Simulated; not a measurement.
# A run on CeI4O12

```yaml
crystal:
  lattice:
    - [9.9, 0.0, 0.0]
    - [0.0, 9.9, 0.0]
    - [0.0, 0.0, 5.32]
  atoms:
    - { symbol: Ce, position: [0.0, 0.0, 0.5] }
    - { symbol: Ce, position: [0.5, 0.5, 0.0] }
    - { symbol: I, position: [0.2764316588, 0.9966547267, 0.034366636] }
    - { symbol: I, position: [0.5033452733, 0.7764316588, 0.534366636] }
    - { symbol: I, position: [0.7235683412, 0.0033452733, 0.034366636] }
    - { symbol: I, position: [0.4966547267, 0.2235683412, 0.534366636] }
    - { symbol: I, position: [0.2235683412, 0.5033452733, 0.465633364] }
    - { symbol: I, position: [0.9966547267, 0.7235683412, 0.965633364] }
    - { symbol: I, position: [0.7764316588, 0.4966547267, 0.465633364] }
    - { symbol: I, position: [0.0033452733, 0.2764316588, 0.965633364] }
    - { symbol: O, position: [0.1955825449, 0.9118564072, 0.3031679738] }
    - { symbol: O, position: [0.5881435928, 0.6955825449, 0.8031679738] }
    - { symbol: O, position: [0.8044174551, 0.0881435928, 0.3031679738] }
    - { symbol: O, position: [0.4118564072, 0.3044174551, 0.8031679738] }
    - { symbol: O, position: [0.3044174551, 0.5881435928, 0.1968320262] }
    - { symbol: O, position: [0.9118564072, 0.8044174551, 0.6968320262] }
    - { symbol: O, position: [0.6955825449, 0.4118564072, 0.1968320262] }
    - { symbol: O, position: [0.0881435928, 0.1955825449, 0.6968320262] }
    - { symbol: O, position: [0.1526796963, 0.9228013434, 0.807900992] }
    - { symbol: O, position: [0.5771986566, 0.6526796963, 0.307900992] }
    - { symbol: O, position: [0.8473203037, 0.0771986566, 0.807900992] }
    - { symbol: O, position: [0.4228013434, 0.3473203037, 0.307900992] }
    - { symbol: O, position: [0.3473203037, 0.5771986566, 0.692099008] }
    - { symbol: O, position: [0.9228013434, 0.8473203037, 0.192099008] }
    - { symbol: O, position: [0.6526796963, 0.4228013434, 0.692099008] }
    - { symbol: O, position: [0.0771986566, 0.1526796963, 0.192099008] }
    - { symbol: O, position: [0.412421862, 0.8760800282, -0.0106855524] }
    - { symbol: O, position: [0.6239199718, 0.912421862, 0.4893144476] }
    - { symbol: O, position: [0.587578138, 0.1239199718, -0.0106855524] }
    - { symbol: O, position: [0.3760800282, 0.087578138, 0.4893144476] }
    - { symbol: O, position: [0.087578138, 0.6239199718, 0.5106855524] }
    - { symbol: O, position: [0.8760800282, 0.587578138, 1.0106855524] }
    - { symbol: O, position: [0.912421862, 0.3760800282, 0.5106855524] }
    - { symbol: O, position: [0.1239199718, 0.412421862, 1.0106855524] }
kpoints:
  mp_grid: { grid: [2, 2, 4] }
scf:
  occupations: { method: fermi_dirac, width: 0.02 }
  max_iter: 60
hamiltonian:
  xc: pbe
  pseudopotentials: { kind: paw }
output:
  forces: true
  stress: true
  populations: true
  efg:
    quadrupole_moments_barn: { I: -0.68822, O: -0.02558 }
    contact_densities: true
basis:
  ecutwfc: "520 ev"
```

```sh
dft run input.yaml --threads 1 --pin off --max-ram 3072MiB --backend cpu --events-out ev --progress --plain --runs-dir out
```

Task: Does this calculation finish, and if not, why?

Result: The program refused the input. The input holds a cutoff in the wrong unit. The program says:

```
Error: YAML parse error: error: line 57 column 12: unknown unit factor `ev` — a unit is read by its exact case: `eV` is a unit here, `ev` is not
  --> <input>:57:12
   |
55 |     contact_densities: true
56 | basis:
57 |   ecutwfc: "520 ev"
   |            ^ unknown unit factor `ev` — a unit is read by its exact case: `eV` is a unit here, `ev` is not
```

Against a sound input the change was `basis.ecutwfc`: not typed → 520 ev; `scf.max_iter`: not typed → 60.

With the sound settings the run converges and gives V_zz (10²¹ V/m²) Ce -5.17 (η 0.00), I -50.6 (η 0.28), O11 14.54 (η 0.18), O19 13.56 (η 0.18), O27 13.69 (η 0.47); a site carries the number of its first atom in the input. These hold for the positions as typed, which a relaxation reached. Without spin–orbit coupling the gradients at and beside Ce and I can be off by some per cent, at some sites by more. The database positions were far from equilibrium, so the relaxed structure may not be the compound's real one.
